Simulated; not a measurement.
# Al$_{2}$O$_{3}$ (P-6m2), an elastic constant from a strain scan

Method: DFT PBEsol, scalar-relativistic, plane waves, PAW. The runs took a 420 eV cutoff, a Γ-centred 12×12×4 mesh and Gaussian smearing (0.05 eV). No spin polarisation. Energies are free energies at this smearing, counted from the undisturbed cell; pressure is positive in compression.

The undisturbed cell (relaxed at this level; this form isn't the usual structure):

```
Al O
1.0
     2.86231    0.00000    0.00000
    -1.43115    2.47883    0.00000
     0.00000    0.00000    9.31962
Al O
2 3
Direct
  0.00000 0.00000 0.14876
  0.00000 0.00000 0.85124
  0.33333 0.66667 0.22158
  0.66667 0.33333 0.00000
  0.33333 0.66667 0.77842
```

The cell holds layers and no dispersion correction was added, so their binding is poorly described.

The cell is strained by ε times the Voigt pattern (0, 0, 0, 1, 0, 0) (xx, yy, zz, yz, xz, xy; engineering shear) with fractional coordinates fixed. The cell holds 5 atoms in V0 = 66.12 Å³. The stress column is τ = (1/V0) dE/dε, got from the stress tensor σ (compression positive) at each point as −det(1 + εP) σ : P(1 + εP)⁻¹, with P the pattern as a tensor.

```csv
ε,ΔE (meV/atom),τ (GPa)
-0.1312,42.058,-7.980
-0.1125,30.701,-6.746
-0.0937,21.167,-5.550
-0.0750,13.497,-4.398
-0.0562,7.554,-3.270
-0.0375,3.346,-2.169
-0.0187,0.836,-1.078
0.0000,0.000,0.000
0.0187,0.836,1.078
0.0375,3.346,2.169
0.0562,7.554,3.270
0.0750,13.497,4.398
0.0937,21.167,5.550
0.1125,30.701,6.746
0.1312,42.058,7.980
0.1500,?,?
```

Task: Which combination of elastic constants does this scan measure, and how large is it?

Result: For small ε, τ = τ0 + Kε with K = pᵀCp, which for this pattern is C44 in the Cartesian frame shown. The parabola through τ at ε = -0.0187, 0 and 0.0187 has slope K = 58 GPa at zero. The energies per cell, E = NΔE, of the same two points give K = 2[E(ε₊)/ε₊ − E(ε₋)/ε₋]/[(ε₊ − ε₋)V0] = 58 GPa, in agreement. These are clamped-ion values.

Task: Predict the withheld row at ε = 0.1500 from the harmonic law, and compare.

Result: ΔE = V0(τ0 ε + Kε²/2)/N = 53.541 meV/atom and τ = 8.65 GPa. The calculation gives 55.443 meV/atom and 9.27 GPa, a miss of 3.6 % of the harmonic energy, so the harmonic law still holds here.

Forces appear on the atoms along this scan, and letting them relax would lower the energy and soften the response.

Cost: 9 runs of about 2.7 core-minutes in all, on Intel Xeon Platinum 8259CL (Skylake/Cascade Lake) (shared hosts).